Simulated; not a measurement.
# TiSi (Amm2): notebook, part 2 of 2

## (3) Relaxation of cell and atoms, PBEsol, target pressure 5 GPa, at which the enthalpy is minimised

input.yaml

```yaml
crystal:
  lattice:
    - [3.798949, 0.0, 0.0]
    - [0.0, 1.806697, 2.139481]
    - [0.0, -1.806697, 2.139481]
  atoms:
    - { symbol: Ti, position: [0.0, 0.044836, 0.044836] }
    - { symbol: Si, position: [0.5, 0.556664, 0.556664] }
kpoints:
  mp_grid: { grid: [7, 10, 10] }
scf:
  occupations: { method: fermi_dirac, width: 0.05 }
hamiltonian:
  xc: pbesol
  pseudopotentials: { kind: all_electron, lapw: { basis_error: 0.001 } }
output:
  forces: true
  stress: true
relax:
  f_tol: 0.02
  max_steps: 60
  cell: { p_target: 5 }
```

Potentials or basis: all-electron LAPW, scalar-relativistic.

Command:

```sh
dft run input.yaml --threads 1 --pin off --max-ram 3072MiB --backend cpu --events-out ev --progress --plain --runs-dir out
```

What it wrote:

```text
Warning: RAYON_NUM_THREADS=1 ignored (pool sized by the plan → 1); use --threads N
The last accepted step is kept in <dir> (removed where the run ends without a failure and the disk answers)
LAPW: plane waves up to 8.115 Å⁻¹, error target 1.0e-3 eV per atom; small_component_spin mean_spin; Si in spheres of 1.185 Å, 12 of its electrons in bands, Dirac shells []; Ti in spheres of 1.358 Å, 12 of its electrons in bands, Dirac shells [] (how accurate: hamiltonian.pseudopotentials.lapw.basis_error, Limitations)
Engine: dft, x86_64-unknown-linux-gnu
Pseudopotentials: kind: all_electron
Pseudopotential: Ti, LAPW, valence charge 12, lapw/all_electron/scalar/gaussian/Ti, Koelling and Harmon's equation, gaussian nucleus
Pseudopotential: Si, LAPW, valence charge 12, lapw/all_electron/scalar/gaussian/Si, Koelling and Harmon's equation, gaussian nucleus
Functional definition: PBEsol
  exchange = pbesol_x
  correlation = pbesol_c
Crystal: 2 atoms, lattice volume = 29.369 Å³
Basis set: ecut = 250.89411634967132 eV, 261 PW (Γ), exchange–correlation at level 2
Bands: 16, of which v1, the nominal top of the filled ones, is band 12 counted from 1 (11 counted from 0)
Symmetry: 4 space group operations
Space group: Amm2 (ITA 38), of the structure as read, at distance tolerance 3.1e-5 Å
k-points: 124 of 700 (time reversal used)
Non-local potential: Ti, projectors of the file, none
Non-local potential: Si, projectors of the file, none
Initial density: superposition of atomic densities (chi_scale 0.1, normalization cell, long waves kept (reshape's long-wave potential 0.00 eV rms))
Initial wavefunctions: plane waves of lowest kinetic energy (no species holds an atomic orbital)
Functional: x = pbesol(κ = 0.804, μ = 0.12345679012345678), c = pbesol(β = 0.046)
iter 1 solved again at ethr=8.13e-4 eV; its pass at ethr=1.00e-1 eV (dr2=1.95e-1 eV) is discarded
SCF iter   1: F=—  HF=-31086.954634 eV  |F-HF|=—  |Δ(HF+E_count)|=         —  Δρ=2.52e-2  dr2=1.95e-1  ethr=8.13e-4  ⟨swp⟩=2.6  Hψ=13924  notcnv=0
preconditioner: auto → none  [metal: Δε(μ)=0.033 eV  Ē_g=6.348 eV  σ=0.050 eV  W_gap=0.16  n_scr=6 (ndim 8)  ℏωp=19.4 eV  f_vac=0.000  D(μ)=1.06/eV (n_scr^D=6)  sad-step TF]
SCF iter   2: F=—  HF=-31086.838813 eV  |F-HF|=—  |Δ(HF+E_count)|=   1.16e-1  Δρ=1.80e-2  dr2=2.22e-1  ethr=8.13e-4  ⟨swp⟩=2.7  Hψ=6234  notcnv=0
SCF iter   3: F=—  HF=-31086.822283 eV  |F-HF|=—  |Δ(HF+E_count)|=   1.65e-2  Δρ=1.49e-2  dr2=1.36e-1  ethr=8.13e-4  ⟨swp⟩=3.0  Hψ=6883  notcnv=0
iter 4 solved again at ethr=1.27e-5 eV; its pass at ethr=5.67e-4 eV (dr2=3.06e-3 eV) is discarded
SCF iter   4: F=—  HF=-31086.768984 eV  |F-HF|=—  |Δ(HF+E_count)|=   5.33e-2  Δρ=3.43e-3  dr2=3.05e-3  ethr=1.27e-5  ⟨swp⟩=2.0  Hψ=10119  notcnv=0
SCF iter   5: F=—  HF=-31086.768759 eV  |F-HF|=—  |Δ(HF+E_count)|=         —  Δρ=3.21e-4  dr2=7.01e-5  ethr=1.27e-5  ⟨swp⟩=2.0  Hψ=5640  notcnv=0
the basis was enlarged: its passes take 282.4 KiB over the memory plan, 1 of 1 planned eigensolver slots
SCF iter   6: F=—  HF=-31086.768724 eV  |F-HF|=—  |Δ(HF+E_count)|=   3.58e-5  Δρ=4.13e-5  dr2=4.14e-7  ethr=2.92e-7  ⟨swp⟩=2.3  Hψ=5682  notcnv=0
SCF iter   7: F=-31086.768724 eV  HF=-31086.768724 eV  |F-HF|=1.24e-7  |Δ(HF+E_count)|=   7.00e-9  Δρ=1.11e-5  dr2=8.28e-8  ethr=1.73e-9  ⟨swp⟩=3.0  Hψ=6105  notcnv=0
SCF 1 converged in 7 iterations: F = -31086.768724 eV  dr2 = 8.28e-8
relax step   1: F+E_penalty+E_count = -31086.76872353 eV  Δ(F+E_penalty+E_count) = +0.000e0 eV  max|allowed force component| = 4.174e-2 eV/Å  Δτ_max = 0.0000 Å  P = -4.477 GPa  Ω = 29.369 Å³  (7 SCF iters, accepted)
Crystal: 2 atoms, lattice volume = 26.825 Å³
Basis set: ecut = 266.5171277478276 eV, 261 PW (Γ), exchange–correlation at level 2
Initial density: handed on by an earlier stage of this run
Initial wavefunctions: those handed on with the density
iter 1 solved again at ethr=4.84e-5 eV; its pass at ethr=1.00e-1 eV (dr2=1.16e-2 eV) is discarded
SCF iter   1: F=—  HF=-31086.753699 eV  |F-HF|=—  |Δ(HF+E_count)|=         —  Δρ=4.65e-3  dr2=1.14e-2  ethr=4.84e-5  ⟨swp⟩=3.5  Hψ=11590  notcnv=0
preconditioner: auto → none  [metal: Δε(μ)=0.014 eV  Ē_g=6.606 eV  σ=0.050 eV  W_gap=0.07  n_scr=6 (ndim 8)  ℏωp=20.3 eV  f_vac=0.000  D(μ)=1.01/eV (n_scr^D=6)]
[... 12 lines left out ...]
preconditioner: auto → none  [metal: Δε(μ)=0.010 eV  Ē_g=6.549 eV  σ=0.050 eV  W_gap=0.05  n_scr=6 (ndim 8)  ℏωp=20.1 eV  f_vac=0.000  D(μ)=1.01/eV (n_scr^D=6)]
iter 2 solved again at ethr=1.93e-8 eV; its pass at ethr=2.72e-7 eV (dr2=4.63e-6 eV) is discarded
[... 28 lines left out ...]
SCF 5 converged in 5 iterations: F = -31086.772868 eV  dr2 = 1.27e-8
relax step   5: F+E_penalty+E_count = -31086.77286848 eV  Δ(F+E_penalty+E_count) = +1.374e-3 eV  max|allowed force component| = 6.134e-3 eV/Å  Δτ_max = 0.0060 Å  P = +5.076 GPa  Ω = 27.277 Å³  (5 SCF iters, accepted)
Crystal: 2 atoms, lattice volume = 27.298 Å³
Basis set: ecut = 263.4256904179317 eV, 261 PW (Γ), exchange–correlation at level 2
iter 1 solved again at ethr=7.71e-8 eV; its pass at ethr=1.00e-1 eV (dr2=1.85e-5 eV) is discarded
SCF iter   1: F=—  HF=-31086.773606 eV  |F-HF|=—  |Δ(HF+E_count)|=         —  Δρ=2.84e-4  dr2=3.87e-5  ethr=7.71e-8  ⟨swp⟩=4.9  Hψ=12768  notcnv=0
preconditioner: auto → none  [metal: Δε(μ)=0.017 eV  Ē_g=6.556 eV  σ=0.050 eV  W_gap=0.08  n_scr=6 (ndim 8)  ℏωp=20.1 eV  f_vac=0.000  D(μ)=0.97/eV (n_scr^D=6)]
SCF iter   2: F=—  HF=-31086.773602 eV  |F-HF|=—  |Δ(HF+E_count)|=   4.01e-6  Δρ=1.89e-4  dr2=2.28e-5  ethr=7.71e-8  ⟨swp⟩=3.0  Hψ=6148  notcnv=0
SCF iter   3: F=—  HF=-31086.773594 eV  |F-HF|=—  |Δ(HF+E_count)|=   8.03e-6  Δρ=7.73e-5  dr2=2.27e-6  ethr=7.71e-8  ⟨swp⟩=2.3  Hψ=5660  notcnv=0
iter 4 solved again at ethr=4.08e-10 eV; its pass at ethr=9.46e-9 eV (dr2=9.79e-8 eV) is discarded
SCF iter   4: F=-31086.773593 eV  HF=-31086.773593 eV  |F-HF|=4.78e-8  |Δ(HF+E_count)|=   7.16e-7  Δρ=2.02e-5  dr2=9.66e-8  ethr=4.08e-10  ⟨swp⟩=2.0  Hψ=9623  notcnv=0
SCF 6 converged in 4 iterations: F = -31086.773593 eV  dr2 = 9.66e-8
relax step   6: F+E_penalty+E_count = -31086.77359276 eV  Δ(F+E_penalty+E_count) = -7.243e-4 eV  max|allowed force component| = 2.521e-4 eV/Å  Δτ_max = 0.0019 Å  P = +5.001 GPa  Ω = 27.298 Å³  (4 SCF iters, accepted)
Basis set: ecut = 263.4256904179317 eV, 269 PW (Γ), exchange–correlation at level 2
iter 1 solved again at ethr=5.56e-10 eV; its pass at ethr=1.00e-1 eV (dr2=1.33e-7 eV) is discarded
SCF iter   1: F=—  HF=-31086.773598 eV  |F-HF|=—  |Δ(HF+E_count)|=         —  Δρ=2.38e-5  dr2=1.03e-7  ethr=5.56e-10  ⟨swp⟩=5.1  Hψ=14378  notcnv=0  reapply=25
preconditioner: auto → none  [metal: Δε(μ)=0.017 eV  Ē_g=6.555 eV  σ=0.050 eV  W_gap=0.08  n_scr=6 (ndim 8)  ℏωp=20.1 eV  f_vac=0.000  D(μ)=0.96/eV (n_scr^D=6)]
SCF iter   2: F=-31086.773598 eV  HF=-31086.773598 eV  |F-HF|=6.68e-8  |Δ(HF+E_count)|=   8.49e-9  Δρ=1.24e-5  dr2=4.46e-8  ethr=4.30e-10  ⟨swp⟩=2.8  Hψ=5747  notcnv=0
SCF 7 converged in 2 iterations: F = -31086.773598 eV  dr2 = 4.46e-8
relax step   7: F+E_penalty+E_count = -31086.77359782 eV  Δ(F+E_penalty+E_count) = -5.058e-6 eV  max|allowed force component| = 1.929e-4 eV/Å  Δτ_max = 0.0000 Å  P = +5.000 GPa  Ω = 27.298 Å³  stress off target by 4.37e-3 GPa  SCF on the basis re-selected at this cell (its energy is not comparable with the rows above)  (2 SCF iters)
basis re-selected at this cell: Δ(F+E_penalty+E_count) = -5.058e-6 eV, ΔP = -0.001 GPa vs the last step (what re-selecting the basis moved, after the strain that the cell walked since its last selection, with what the two solves' SCF thresholds leave and, on support functions, any second-order correction that the steps lacked; it is no measure of the basis error at this ecutwfc). This SCF's stress stands 4.37e-3 GPa from its target on what of the cell is left free (relax.cell.stress_tol is 5.00e-2 GPa) and its largest allowed force component is 1.93e-4 eV/Å (relax.f_tol is 2.00e-2 eV/Å): within both
SCF converged after 2 iterations
Free energy (F): -31086.773598 eV
Harris-Foulkes:  -31086.773598 eV  (|F-HF|=6.68e-8)
Internal energy: -31086.765569 eV  (E = F + TS)
E sigma→0 (E₀):  -31086.769584 eV
Entropy (-TS):   -0.008029 eV (-4.014 meV/atom)
Fermi energy:    15.582254 eV
--- Per-component energies (eV) ---
  E_band       = -775.195348
  E_kinetic    = 31330.132540
  E_xc         = -1678.809870
  E_electrostatic = -60738.088239  (all electrons and nuclei)
  E_smearing   = -0.008029  (= −TS)
  E_closure    = 0.000000  (closes the sum)
  E_atoms      = -31072.565870  (free atoms, spherical and without spin; not in F)
  Σ components = -31086.773598   (vs F -31086.773598, Δ=0.00e0)
  Basis errors (estimates in eV, not in F): energy 1.6e-4 per atom: plane waves 1.2e-4 (6.4e-5 summed), levels above the bands 2.3e-22, relativity 6.1e-9, radial functions 3.9e-5, core shells 3.3e-7; eigenvalues (radial functions only) 4.4e-7; not estimated: angular momenta, meshes, grids; target (lapw.basis_error) 1.0e-3; muffin-tin radii Si 1.157 Å, Ti 1.325 Å
--- Forces (eV/Å), atoms counted from 1 ---
  atom   1  Ti     0.00000000     0.00000000     0.00019102
  atom   2  Si     0.00000000    -0.00000000    -0.00019471
  max |Σ_I F_I| component: 3.69e-6 eV/Å
--- Stress (GPa, compression-positive) ---
        4.995630      -0.000000      -0.000000
       -0.000000       5.001411       0.000000
       -0.000000       0.000000       5.002628
  P = ⅓ Tr σ = 4.9999 GPa (49.999 kbar)
--- Relaxed structure (6 steps of the walk, 6 accepted, 1 SCFs on fresh bases) ---
  F+E_penalty+E_count = -31086.77359782 eV   max|allowed force component| = 1.929e-4 eV/Å   (the final SCF, on the basis selected at the relaxed cell)
  cell:  # Å, volume = 27.2983 Å³
    - [3.7780615677111364, 3.0130146812619165e-18, 1.2086611173555853e-17]
    - [8.239826211355382e-18, 1.7808837389288739, 2.0286220711491554]
    - [5.3739785331728835e-18, -1.7808837389288739, 2.0286220711491554]
  atoms:
    - { symbol: Ti, position: [-3.689658420822217e-19, 0.05073707265271172, 0.05073707265271172] }
    - { symbol: Si, position: [0.5000000000000001, 0.5507629273472885, 0.5507629273472885] }
```

Run time: 3.2 min. Hardware: 1 thread of Intel Xeon at 2.50GHz (Skylake/Cascade Lake), shared host; peak memory 0.39 GiB.

What came out:

```
Free energy                                            : -31086.7736 eV
Relaxed volume                                         : 13.65 Å³/atom
Relaxed cell                                           : a = 3.778 Å, b = 2.699 Å, c = 2.699 Å, α = 82.56°, β = 90.00°, γ = 90.00°
Space group after relaxing (to 0.05 Å)                 : Cmmm (No. 65)
Energy change on relaxing (the enthalpy is what falls) : -2.4 meV/atom
Ionic steps                                            : 7
Pressure after relaxing                                : 5.0 GPa
```

The path:
```
step  energy change (eV)  largest force (eV/Å)  volume (Å³)
   1              0.0000                0.0417        29.37
   2              0.0186                0.0462        26.82
   3             -0.0050                0.0336        27.34
   4             -0.0055                0.0245        27.33
   5             -0.0041                0.0061        27.28
   6             -0.0049                0.0003        27.30
   7             -0.0049                0.0002        27.30
```

Final structure:
```
Ti Si
1.0
     3.77806    0.00000    0.00000
     0.00000    1.78088    2.02862
     0.00000   -1.78088    2.02862
Ti Si
1 1
Direct
  0.00000 0.05074 0.05074
  0.50000 0.55076 0.55076
```
